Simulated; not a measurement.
**K$_{2}$TiF$_{6}$: pressure against volume**

K$_{2}$TiF$_{6}$, P-3m1, a = 5.856 Å, c = 4.766 Å. The structure is a COD entry; whether it is the stable form wasn't checked. The program: PBE+U, PAW, 420 eV, Γ-centred 6×6×6 mesh on 9 atoms, Gaussian smearing 0.02 eV; U_eff Ti 4.00 eV; no spin polarisation. Shape and atoms are relaxed at each volume; pressure is positive in compression.

| V (Å³/atom) | P (GPa) |
| --- | --- |
| 13.840 | 4.63 |
| 14.312 | 3.13 |
| 14.784 | 1.86 |
| 15.255 | 0.88 |
| 15.727 | 0.03 |
| 16.199 | ? |
| 16.671 | -1.15 |
| 17.300 | -1.69 |

Problem. Take V0 = 15.727 Å³/atom, count pressures from its P0 = 0.03 GPa, fit the third-order Birch–Murnaghan form to the other rows, and predict the missing pressure.

Solution. With the Eulerian strain f = ½[(V0/V)^(2/3) − 1] and y = (P − P0)/[3f(1 + 2f)^(5/2)], the form is the line y = B0 + 1.5 B0 (B0′ − 4) f. Rows (f, y): 0.04447, 27.87; 0.03244, 27.22; 0.02104, 26.15; 0.01026, 26.25; -0.01906, 22.74; -0.03079, 21.83. Means f = 0.009727, y = 25.343; Σ(Δf)² = 0.004322, ΣΔfΔy = 0.3573; the slope is their ratio. y = 24.54 + 82.68 f GPa, so B0 = 24.5 GPa and B0′ = 4 + 2 × (82.68)/(3 × 24.54) = 6.25. At V = 16.199, f = -0.00976, y = 23.733 and P = -0.63 GPa. The run gave -0.61 GPa, so the fit is 0.02 GPa too low, within the rms miss on the fitted rows (0.03 GPa).

Cost: 8 runs of about 11 core-minutes in all, on Arm Neoverse V1 (shared hosts).